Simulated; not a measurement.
## What is wrong with this input? (SnS2)

The input below was meant for crystalline SnS2, with PBE, plane waves and PAW.

```yaml
crystal:
  lattice:
    - [1.9451736247, 0.0, 0.0]
    - [-0.9725868123, 1.6845697737, 0.0]
    - [0.0, 0.0, 6.5294878139]
  atoms:
    - { symbol: Sn, position: [0.3333333333, 0.6666666667, 0.62501007] }
    - { symbol: Sn, position: [0.6666666667, 0.3333333333, 0.12501007] }
    - { symbol: S, position: [0.6666666667, 0.3333333333, 0.74340412] }
    - { symbol: S, position: [0.3333333333, 0.6666666667, 0.24340412] }
    - { symbol: S, position: [0.0, 0.0, 0.00658781] }
    - { symbol: S, position: [0.0, 0.0, 0.50658781] }
basis:
  ecutwfc: 420
kpoints:
  mp_grid: { grid: [12, 12, 4] }
hamiltonian:
  xc: pbe
scf:
  occupations: { method: gaussian, width: 0.1 }
  max_iter: 83
output:
  forces: true
  stress: true
  eigenvalues: true
```

Command:

```bash
dft run input.yaml --threads 1 --pin off --max-ram 2560MiB --backend cpu --events-out ev --progress --plain --runs-dir out
```

Output, shortened (HF is the Harris–Foulkes energy, dr2 the density residual in eV):

```text
Pseudopotential: Sn, paw, valence charge 14, recommended cutoff 420 eV (normal)
Pseudopotential: S, paw, valence charge 6, recommended cutoff 420 eV (normal)
Crystal: 6 atoms, lattice volume = 21.396 Å³
Basis set: ecut = 420 eV, 423 PW (Γ), exchange–correlation on 30×30×90 points (8 copies of the dense FFT grid, shifted against one another)
Bands: 32, of which v1, the nominal top of the filled ones, is band 26 counted from 1 (25 counted from 0)
Symmetry: 12 space group operations
Space group: P63mc (ITA 186), of the structure as read, at distance tolerance 2.8e-5 Å
k-points: 57 of 576 (time reversal used)
Initial density: superposition of atomic densities, corrected by the library's trained network
SCF iter   1: HF=-16891.353074 eV  Δρ=2.97e0  dr2=3.47e3
SCF iter   2: HF=-17238.791797 eV  Δρ=4.30e0  dr2=8.24e3  recentre
SCF iter   3: HF=-15282.421547 eV  Δρ=1.09e0  dr2=4.77e2
SCF iter   4: HF=-15135.130268 eV  Δρ=2.90e-1  dr2=1.60e1
   ...
SCF iter   9: HF=-15130.457607 eV  Δρ=5.06e-4  dr2=2.54e-5
SCF iter  10: HF=-15130.457590 eV  Δρ=1.32e-4  dr2=6.57e-6
SCF iter  11: F=-15130.457588 eV  HF=-15130.457588 eV  Δρ=1.52e-5  dr2=3.07e-8
SCF 1 converged in 11 iterations: F = -15130.457588 eV  dr2 = 3.07e-8
SCF converged after 11 iterations
Free energy (F): -15130.457588 eV
E sigma→0 (E₀):  -15130.450981 eV
Entropy (-TS):   -0.013214 eV (-2.202 meV/atom)
Fermi energy:    65.122743 eV
--- Forces (eV/Å), atoms counted from 1 ---
  atom   1  Sn     0.00000000    -0.00000000    -3.01586411
  atom   2  Sn    -0.00000000    -0.00000000    -3.01586411
  atom   3  S     -0.00000000     0.00000000   209.65397489
  atom   4  S      0.00000000     0.00000000   209.65397489
  atom   5  S      0.00000000    -0.00000000  -206.63790293
  atom   6  S     -0.00000000     0.00000000  -206.63790293
--- Stress (GPa, compression-positive) ---
     6880.848746       0.000000       0.000000
        0.000000    6880.848746      -0.000000
        0.000000       0.000000    5512.593901
  P = ⅓ Tr σ = 6424.7638 GPa (64247.638 kbar)
```

Task: What is the cause?
A. Two atoms' positions swapped
B. One k-point for a metal
C. Lattice vectors converted from bohr twice
D. A relaxation cut at too few steps
E. A cutoff far under the potentials' need

Result: C. Every length is 0.529 of its true value, so the cell is crushed to 15 % of its volume. The cure is the vectors in angstrom.

Fix (which also takes the smearing and iteration limit of the reference run):

```diff
 crystal:
   lattice:
-    - [1.9451736247, 0.0, 0.0]
-    - [-0.9725868123, 1.6845697737, 0.0]
-    - [0.0, 0.0, 6.5294878139]
+    - [3.6758468805, 0.0, 0.0]
+    - [-1.8379234402, 3.1833767789, 0.0]
+    - [0.0, 0.0, 12.33894862]
 scf:
-  occupations: { method: gaussian, width: 0.1 }
-  max_iter: 83
+  occupations: { method: gaussian, width: 0.02 }
```

The mended run converges, with a gap on the mesh of 1.43 eV, a largest force of 0.233 eV/Å. The faulty run's energy lay 88.08 eV per atom higher.

The mended run took 51 s on 1 thread of Intel(R) Xeon(R) Processor @ 2.50GHz (Skylake/Cascade Lake), on a shared host, peak memory 0.49 GiB.

This form isn't the usual stable structure of the compound.